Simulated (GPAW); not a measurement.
# YNiC2 (Amm2) in GPAW: single point with LDA

Aim: the single point of YNiC2 with LDA.

Everything below comes from runs of GPAW 26.7.0. Logs are shortened: lines on timing, memory, paths and dates and some standing lists are left out, and cuts for length are marked. The log counts tension as positive stress, the text compression.

### Step 1. The crystal as given

Symmetry: Amm2, No. 38, orthorhombic system. The conventional cell has a = 3.611 Å, b = 4.486 Å, c = 5.982 Å, α = 90.00°, β = 90.00°, γ = 90.00°. Around Y (site symmetry mm2) lie 8 C at 2.64 to 2.67 Å and 6 Ni at 2.95 Å. Ni (site symmetry mm2) has 4 C at 1.93 to 1.98 Å as nearest neighbours. Around C (site symmetry m) lie 1 C at 1.37 Å.

The cell is a database's computed one.

### Step 2. Single point, LDA, collinear spin, ferromagnetic start

Contents of run.py:

```python
from ase import Atoms
from ase.dft.bandgap import bandgap
from ase.io import write
from ase.units import GPa
from gpaw import GPAW, PW

atoms = Atoms(['Y', 'Ni', 'C', 'C'],
              cell=[[3.61051776, 0.0, 0.0],
                    [0.0, 2.24279581, 2.99123466],
                    [0.0, -2.24279581, 2.99123466]],
              scaled_positions=[[0.0, 0.00313647, 0.00313647],
                                [0.5, 0.61343209, 0.61343209],
                                [0.5, 0.15059106, 0.45584038],
                                [0.5, 0.45584038, 0.15059106]],
              pbc=True)
atoms.set_initial_magnetic_moments([0.0, 2.0, 0.0, 0.0])

calc = GPAW(mode=PW(600),
            xc='LDA',
            kpts={'size': (6, 6, 6), 'gamma': True},
            occupations={'name': 'fermi-dirac', 'width': 0.05},
            nbands=33,
            maxiter=120,
            txt='gpaw.txt')
atoms.calc = calc
energy = atoms.get_potential_energy()
forces = atoms.get_forces()
stress = atoms.get_stress()
calc.write('gs.gpw')
write('result.traj', atoms)
print(f'Energy: {energy:.6f} eV')
print('Forces (eV/A):')
print(forces.round(4))
print('Stress (GPa):', (stress / GPa).round(3))
print('Moments:', calc.get_magnetic_moments().round(3))
print('Fermi level:', round(calc.get_fermi_level(), 4), 'eV')
print(f'Gap: {bandgap(calc)[0]:.4f} eV, direct: {bandgap(calc, direct=True)[0]:.4f} eV')
```

Potentials or basis: the program's PAW data sets (release 1.2.1) made for this functional, pw.

Started as:

```bash
OMP_NUM_THREADS=1 python run.py
```

gpaw.txt:

```text
__  _  _
 | _ |_)|_||  |
 |__||  | ||/\| - 26.7.0

Input parameters:
  mode=PW(ecut=600.0),
  kpts=MonkhorstPack(size=(6, 6, 6), gamma=True),
  maxiter=120,
  nbands=33,
  occupations=Occupations(name='fermi-dirac', width=0.05),
  xc=XC(name='LDA')

Diagonalizing LCAO Hamiltonian
Converting LCAO to pw mode

            Ni

           CC

       Y

Atoms  # Å, Bohr magnetons
|   | symbol |        x |         y |        z |    initial magnetic moments |
|---|--------|----------|-----------|----------|-----------------------------|
| 0 |      Y | 0.000000 |  0.000000 | 0.018764 | ( 0.0000,  0.0000,  0.0000) |
| 1 |     Ni | 1.805259 | -0.000000 | 3.669839 | ( 0.0000,  0.0000,  2.0000) |
| 2 |      C | 1.805259 | -0.684612 | 1.813979 | ( 0.0000,  0.0000,  0.0000) |
| 3 |      C | 1.805259 |  0.684612 | 1.813979 | ( 0.0000,  0.0000,  0.0000) |

Unit cell  # Å
| periodic |        x |         y |        z |  lengths |    angles |
|----------|----------|-----------|----------|----------|-----------|
|      yes | 3.610518 |  0.000000 | 0.000000 | 3.610518 | 73.724343 |
|      yes | 0.000000 |  2.242796 | 2.991235 | 3.738665 | 90.000000 |
|      yes | 0.000000 | -2.242796 | 2.991235 | 3.738665 | 90.000000 |

Number of symmetries: 4
Symmetry operations  # r_c * U_cc + t_c -> r_c
|   | kind |            matrix            |
|---|------|------------------------------|
| 0 |  E   |  1, 0, 0,  0, 1, 0,  0, 0, 1 |
| 1 |  σ   |  1, 0, 0,  0, 0, 1,  0, 1, 0 |
| 2 |  σ   | -1, 0, 0,  0, 1, 0,  0, 0, 1 |
| 3 |  C2  | -1, 0, 0,  0, 0, 1,  0, 1, 0 |

BZ-sampling:
  Number of BZ points: 216
  Number of IBZ points: 52

  Monkhorst-Pack size: [6, 6, 6]
  Monkhorst-Pack shift: [0.08333333333333333, 0.08333333333333333, 0.08333333333333333]

K-points  # in reciprocal-cell coordinates
|     |                                coordinates |     weight |
|-----|--------------------------------------------|------------|
|   0 | (  0.00000000,   0.00000000,   0.00000000) | 0.00462963 |
|   1 | (  0.00000000,   0.16666667,  -0.16666667) | 0.00925926 |
|   2 | (  0.00000000,   0.16666667,   0.00000000) | 0.01851852 |
|   3 | (  0.00000000,   0.16666667,   0.16666667) | 0.00925926 |
|   4 | (  0.00000000,   0.33333333,  -0.33333333) | 0.00925926 |
|   5 | (  0.00000000,   0.33333333,  -0.16666667) | 0.01851852 |
|   6 | (  0.00000000,   0.33333333,   0.00000000) | 0.01851852 |
|   7 | (  0.00000000,   0.33333333,   0.16666667) | 0.01851852 |
|   8 | (  0.00000000,   0.33333333,   0.33333333) | 0.00925926 |
|   9 | (  0.00000000,   0.50000000,   0.00000000) | 0.00925926 |
| ... |                                            |            |
|  51 | (  0.50000000,   0.50000000,   0.50000000) | 0.00462963 |

Plane wave coefficients: 1637
Cutoff: 600.0 eV

Spin-components: 2 (collinear spins)
Bands:           33
Projectors:      22
Spin-degeneracy: 1
Datatype:        complex128

Parallelization:
  kpt:    1
  domain: 1
  band:   1

Density:
  Valence electrons: 35.0
  Components: 2
  Grid points: [21 24 24]
  Charge: 0.0  # |e|

Potential:
  Grid points: [21 24 24]

species:
  Y:
    name:    Yttrium
    Z:       39.0
    valence: 11
    core:    28
    charge:  0.0  # [|e|]
    compensation charges:
      type: gauss
      rc: 0.40  # [Å]
      lmax: 2
    cutoffs:
      filter: 2.39  # [Å]
      core: 1.70  # [Å]
    projectors
    | kind |    occ | energy [eV] | rcut [Å] |
    |------|--------|-------------|----------|
    |   4s |  2.000 |     -47.976 |    1.328 |
    |   5s |  2.000 |      -4.228 |    1.328 |
    |   4p |  6.000 |     -27.951 |    1.318 |
    |   5p |  0.000 |      -1.496 |    1.318 |
    |   4d |  1.000 |      -2.645 |    1.286 |
    |    d |        |      24.567 |    1.286 |

    Using partial waves for Y as LCAO basis

  Ni:
    name:    Nickel
    Z:       28.0
    valence: 16
    core:    12
    charge:  0.0  # [|e|]
    compensation charges:
      type: gauss
      rc: 0.36  # [Å]
      lmax: 2
    cutoffs:
      filter: 2.14  # [Å]
      core: 1.98  # [Å]
    projectors
    | kind |    occ | energy [eV] | rcut [Å] |
    |------|--------|-------------|----------|
    |   4s |  2.000 |      -5.858 |    1.164 |
    |   3p |  6.000 |     -71.266 |    1.207 |
    |   4p |  0.000 |      -1.338 |    1.207 |
    |   3d |  8.000 |      -9.141 |    1.138 |
    |    s |        |      21.353 |    1.164 |
    |    d |        |      18.071 |    1.138 |

    Using partial waves for Ni as LCAO basis

  C:
    name:    Carbon
    Z:       6.0
    valence: 4
    core:    2
    charge:  0.0  # [|e|]
    compensation charges:
      type: gauss
      rc: 0.20  # [Å]
      lmax: 2
    cutoffs:
      filter: 1.14  # [Å]
      core: 1.14  # [Å]
    projectors
    | kind |    occ | energy [eV] | rcut [Å] |
    |------|--------|-------------|----------|
    |   2s |  2.000 |     -13.639 |    0.635 |
    |   2p |  2.000 |      -5.414 |    0.635 |
    |    s |        |      13.573 |    0.635 |
    |    p |        |      21.797 |    0.635 |
    |    d |        |       0.000 |    0.635 |

    Using partial waves for C as LCAO basis

Reference energy: -135326.087369  # eV

eigensolver:
  PPCG
  Converge bands: occupied
  niter=2

density mixing:
  MSR1-Mixer
  Pratt-step length: 0.05
  Maximum mixing coefficient: 0.75
  Old densities: 10
  SVD Regularization: 0.005
  Good broyden scale: 1.0
  Trust region scale: 1.0
  Backstep threshold: 4.0
  History deletion threshold: 6.0
  Fourier metric: weight=20.0, sigma=0.015

occupation numbers:
  Fermi-Dirac:
    width: 0.0500  # eV

poisson solver:
  ecut: 4800.0  # eV

xc functional:
  name: None

convergence criteria:
- Maximum [total energy] change in last 3 cyles: 0.0005 eV / valence electron
- Maximum integral of absolute [dens]ity change: 0.0001 electrons / valence electron
- Maximum integral of absolute [eigenst]ate change: 4e-08 eV^2 / valence electron
maximum number of iterations: 120

SCF iterations
|iter     | |      energy | eigst |  dens |  magmom |
|---------|-|-------------|-------|-------|---------|
|iter:   1| |  -37.029418 | +0.33 |       |  +2.0032|
|iter:   2| |  -36.524611 | -1.52 | -0.89 |  +1.9226|
|iter:   3| |  -37.023837 | -1.38 | -0.94 |  +0.9215|
|iter:   4| |  -36.096234 | -1.41 | -1.07 |  +0.7032|
|iter:   5| |  -35.642188 | -1.84 | -1.24 |  +0.4687|
|iter:   6| |  -35.623733 | -2.76 | -1.56 |  +0.0705|
|iter:   7| |  -35.625769 | -4.14 | -2.12 |  -0.0177|
|iter:   8| |  -35.625755c| -4.78 | -2.51 |  -0.0099|
|iter:   9| |  -35.625796c| -6.21 | -3.11 |  -0.0030|
|iter:  10| |  -35.625799c| -7.23 | -3.61 |  -0.0011|
|iter:  11| |  -35.625800c| -8.11c| -4.16c|  -0.0004|

Converged in 11 steps
Energy contributions relative to reference atoms: (reference = -135326.087369)

Energy contributions:
  Kinetic:          20.941483
  Coulomb:         -19.086693
  Zero:             -0.195168
  External:          0.000000
  Xc:              -37.279014
  Entropy:          -0.012815
  Spinorbit:         0.000000
  ----------------------------
  Free energy:     -35.632207
  Extrapolated:    -35.625800

dipole moment: (-13.476496, -0.000000, -25.225401)  # |e|*Ang

Total magnetic moment: (0.000000, 0.000000, -0.000370)

Local magnetic moments
|        x |        y |         z |
|----------|----------|-----------|
| 0.000000 | 0.000000 | -0.000002 |  # Y    0
| 0.000000 | 0.000000 | -0.000150 |  # Ni   1
| 0.000000 | 0.000000 | -0.000027 |  # C    2
| 0.000000 | 0.000000 | -0.000027 |  # C    3

Fermi level: 9.247
Eigenvalues  # (at kpt = [0.000, 0.000, 0.000])
| band index |      eig [eV] | occ [0-1] |      eig [eV] | occ [0-1] |
|------------|---------------|-----------|---------------|-----------|
|          0 |       -55.021 |     1.000 |       -55.021 |     1.000 |
|        ... |               |           |               |           |
|          9 |         2.410 |     1.000 |         2.410 |     1.000 |
|         10 |         3.890 |     1.000 |         3.890 |     1.000 |
|         11 |         5.174 |     1.000 |         5.174 |     1.000 |
|         12 |         5.694 |     1.000 |         5.693 |     1.000 |
|         13 |         6.525 |     1.000 |         6.525 |     1.000 |
|         14 |         6.870 |     1.000 |         6.870 |     1.000 |
|         15 |         7.170 |     1.000 |         7.170 |     1.000 |
|         16 |         8.012 |     1.000 |         8.012 |     1.000 |
|         17 |         9.648 |     0.000 |         9.648 |     0.000 |
|         18 |         9.698 |     0.000 |         9.698 |     0.000 |
|         19 |        11.089 |     0.000 |        11.089 |     0.000 |
|         20 |        12.760 |     0.000 |        12.760 |     0.000 |
|         21 |        12.944 |     0.000 |        12.944 |     0.000 |
|         22 |        12.966 |     0.000 |        12.966 |     0.000 |
|         23 |        13.975 |     0.000 |        13.975 |     0.000 |
|         24 |        15.025 |     0.000 |        15.025 |     0.000 |
|        ... |               |           |               |           |
|         32 |        27.666 |     0.000 |        27.743 |     0.000 |

No gap
No difference between direct/indirect transitions

Forces  # eV/Ang
|        x |        y |        z |
|----------|----------|----------|
|  0.00000 |  0.00000 |  0.01506 |  # Y    0
|  0.00000 |  0.00000 |  0.09814 |  # Ni   1
|  0.00000 |  0.05077 | -0.05652 |  # C    2
| -0.00000 | -0.05077 | -0.05652 |  # C    3

Stress tensor  # eV/Ang^3
|        x |        y |        z |
|----------|----------|----------|
| 0.046890 | 0.000000 | 0.000000 |
| 0.000000 | 0.051987 | 0.000000 |
| 0.000000 | 0.000000 | 0.056463 |

# Writing to gs.gpw (mode='')
```

Wall time 2.2 min (1 thread of Arm Neoverse V2, shared host); peak memory 0.26 GiB.

What came out:

```yaml
Free_energy: -35.6322 eV
Pressure: -8.3 GPa
Largest_force: 0.098 eV/Å
Band_gap_on_the_k_mesh: none (metal or under the smearing width)
Net_moment: 0.00 μB per cell
```

Forces in eV/Å, atoms in the order of the input:
```
Y    0.000  0.000  0.015
Ni   0.000  0.000  0.098
C    0.000  0.051 -0.057
C    0.000 -0.051 -0.057
```

Caveat: the cutoff is short for stress and forces, so pressures can be off by a GPa or more; the starting moments collapsed, and a magnetic state may lie lower; the stock nickel data set gives pressures a few GPa off other programs.
